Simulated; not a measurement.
# HfO2 with nitrogen replacing O — gradients around a point defect

Defect: nitrogen replacing O, cell charge -1, 48 atoms; a supercell of HfO2 (baddeleyite type, P2_1/c) built from a structure deposited in the COD, with the ions relaxed around the defect (PBE).

```
CELL_PARAMETERS angstrom
-5.97666 5.18570 5.21387
4.25934 -5.18570 5.21387
5.97666 5.18570 -5.21387
ATOMIC_POSITIONS crystal
Hf 0.12393 0.23964 0.15789
Hf 0.62386 0.73980 0.15952
Hf 0.62534 0.24888 0.65870
Hf 0.12687 0.74314 0.65934
Hf 0.42210 0.50615 0.63206
Hf 0.91701 0.00830 0.63278
Hf 0.91673 0.50653 0.13180
Hf 0.41702 0.00713 0.13236
Hf 0.86978 0.75051 0.83411
Hf 0.37581 0.25935 0.84289
Hf 0.37508 0.75753 0.34144
Hf 0.87491 0.25707 0.33994
Hf 0.58549 0.49266 0.37630
Hf 0.08268 0.99221 0.36669
Hf 0.08270 0.49242 0.86695
Hf 0.58160 0.99208 0.86540
N 0.62181 0.46639 0.60377
O 0.12013 0.96445 0.60326
O 0.11851 0.46167 0.10116
O 0.61908 0.96278 0.10317
O 0.13908 0.28499 0.40502
O 0.63898 0.78699 0.40806
O 0.63910 0.28860 0.90625
O 0.13919 0.78544 0.90444
O 0.37660 0.53572 0.39510
O 0.88048 0.03613 0.39727
O 0.88721 0.53988 0.90471
O 0.38067 0.03779 0.89834
O 0.86525 0.71699 0.59308
O 0.35886 0.21141 0.59475
O 0.36030 0.71258 0.09389
O 0.86046 0.21407 0.09425
O 0.33637 0.20270 0.20124
O 0.83907 0.70511 0.20696
O 0.83876 0.20728 0.70338
O 0.34014 0.70780 0.70553
O 0.49913 0.54477 0.88413
O 0.99628 0.04344 0.88120
O 0.00102 0.54398 0.38333
O 0.49946 0.04282 0.38186
O 0.66375 0.80053 0.80108
O 0.16049 0.29408 0.79431
O 0.16114 0.79397 0.29537
O 0.66088 0.29355 0.29168
O 0.49839 0.45611 0.11712
O 0.99876 0.95383 0.11618
O 0.00115 0.45571 0.61603
O 0.49858 0.95501 0.61589
```

Atoms are numbered from 1 in the order listed; like atoms form one site, named after its first atom.

The defect sits at fractional position (0.6218, 0.4664, 0.6038).

The numbers come from a DFT calculation (PBE, plane waves and PAW (field gradients read without the response of the frozen cores, which leaves them typically 4 to 6 % off), scalar-relativistic, 420 eV cutoff, Γ-centred 3×4×3 k-points, Fermi–Dirac smearing 0.01 eV, cell charge -1).

Conventions: |V_zz| ≥ |V_yy| ≥ |V_xx|, η = (V_xx − V_yy)/V_zz, C_Q = eQV_zz/h.

Moments used: Q(14N) = 20.44 mb; Q(177Hf) = 3365 mb; Q(17O) = -25.58 mb.

Problem. What gradients do the nuclei at and around the defect feel?

Solution. The run is not spin-polarised.

```
site  atoms alike  distance (Å)  to the next image (Å)  V_zz (10²¹ V/m²)     η  C_Q (MHz)
   N            1          0.00                   8.50              1.14  0.62      0.563
 Hf3            1          2.10                   6.47            -17.77  0.63      -1446
 Hf5            1          2.12                   7.38            -12.02  0.86       -978
Hf13            1          2.15                   7.39            -13.92  0.45      -1132
 Hf9            1          2.17                   6.38            -16.37  0.96      -1332
 O41            1          2.58                   6.63             -1.34  0.89      0.828
 Hf2            1          4.93                   5.49             11.54  0.09        939
 O31            1          5.38                   5.73              1.13  1.00     -0.696
```

The nearest sites are listed, then the nearest (where missing) and the farthest of each element: 8 of 48 sites, with |V_zz| up to 13.90 on the others.

In the pure host the sites of Hf and O aren't cubic and carry a gradient already, which isn't given here, so their values aren't the defect's effect alone.

The impurity has 4 Hf at 2.10–2.17 Å.

The defect repeats with the cell of 48 atoms, so it feels its images. Hf2 and O31 lie about as near to a second image as to the first, so V_zz and η there (zeros too) aren't those beside a lone defect. A uniform background compensates the cell's charge. Without spin–orbit coupling the gradients at and beside Hf can be off by some per cent, at some sites by more. Where η is near 1 the sign of V_zz means little.

The run behind this (48 atoms in its input) took 11 min (wall time) on 4 threads of Intel Xeon Platinum 8259CL (Skylake/Cascade Lake), with a peak memory of 6.7 GiB. The command was `dft run input.yaml --threads 4 --pin off --max-ram 8192MiB --backend cpu --events-out ev --progress --plain --runs-dir out`. The machine was shared, and the program was a development build.
